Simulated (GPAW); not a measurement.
Input of a GPAW 26.7.0 run:

run.py

```python
from ase.dft.bandgap import bandgap
from ase.io import read, write
from ase.units import Bohr, GPa
from gpaw import GPAW, PW
from gpaw.elf import elf_from_dft_calculation

atoms = read('POSCAR')
atoms.set_initial_magnetic_moments([7.0, 0.0])

calc = GPAW(mode=PW(800),
            xc='LDA',
            kpts={'size': (8, 8, 8), 'gamma': True},
            occupations={'name': 'fermi-dirac', 'width': 0.05},
            nbands=25,
            convergence={'density': 1e-05, 'energy': 1e-05},
            maxiter=150,
            txt='gpaw.txt')
atoms.calc = calc
energy = atoms.get_potential_energy()
forces = atoms.get_forces()
stress = atoms.get_stress()
calc.write('gs.gpw')
write('result.traj', atoms)
print(f'Energy: {energy:.6f} eV')
print('Forces (eV/A):')
print(forces.round(4))
print('Stress (GPa):', (stress / GPa).round(3))
print('Moments:', calc.get_magnetic_moments().round(3))
print('Fermi level:', round(calc.get_fermi_level(), 4), 'eV')
print(f'Gap: {bandgap(calc)[0]:.4f} eV, direct: {bandgap(calc, direct=True)[0]:.4f} eV')

# fields on the real-space grid
write('density.cube', atoms, data=calc.get_pseudo_density() * Bohr**3)
write('potential.cube', atoms, data=calc.get_electrostatic_potential())
write('spin.cube', atoms, data=(calc.get_pseudo_density(spin=0) - calc.get_pseudo_density(spin=1)) * Bohr**3)
write('elf.cube', atoms, data=elf_from_dft_calculation(calc).data)

path = atoms.cell.bandpath('GXWKGLUWLK,UX', npoints=100, eps=1e-4)
bs_calc = calc.fixed_density(kpts=path, symmetry='off', nbands=39,
                             convergence={'bands': 'CBM+6.0', 'eigenstates': 1e-6}, txt='bands.txt')
bs = bs_calc.band_structure()
bs.write('bs.json')
print(f'Gap on the path: {bandgap(bs_calc)[0]:.4f} eV')
```

POSCAR

```
EuS
1.0
    0.0000000000      2.9785000000      2.9785000000
    2.9785000000      0.0000000000      2.9785000000
    2.9785000000      2.9785000000      0.0000000000
Eu S
1 1
Direct
    0.0000000000      0.0000000000      0.0000000000
    0.5000000000      0.5000000000      0.5000000000
```

Potentials or basis: the program's PAW data sets (release 1.2.1) made for this functional, pw.

Run with:

```console
$ OMP_NUM_THREADS=1 python run.py
```

(1) Estimate the band gap along the path.

(2) Estimate the site moments.

## Answers

(1) none (metal or under the smearing width).

(2) Eu +6.61; S -0.05 μB.

Caveat: one-centre terms of the f shell are cut off; spin-orbit coupling is left out, which moves the levels of the heavy elements; a cell with one magnetic atom can't hold antiferromagnetic order, which such compounds often take; without U or exact exchange the f levels are misplaced, which can close gaps and shift moments and volumes.

**Measured values to compare with.**

“Crystal-field mediated electronic transitions of EuS up to 35 GPa”, 2022, pmc:8786971 reports, for a powder of EuS at 300 K: band gap 1.72 eV (optical).

Measured gap of EuS: 1.72 eV (optical; 300 K; powder; “Crystal-field mediated electronic transitions of EuS up to 35 GPa”, 2022, pmc:8786971). This calculation gives 0.00 eV (-1.72 eV). So large a miss can be the level of theory's own, or it may mean another phase, state or a wrong row. Spin-orbit coupling on Eu is left out. The value is that of LDA, without temperature or zero-point motion. Semilocal functionals fall short of measured gaps as a rule. The run's magnetic order (collinear spin, ferromagnetic start) needn't be the measured crystal's.

Time and hardware: the LDA band structure behind this (2 atoms in its input) needed 5.7 min (wall time) on one thread of Arm Neoverse V1. The host was shared with other jobs.
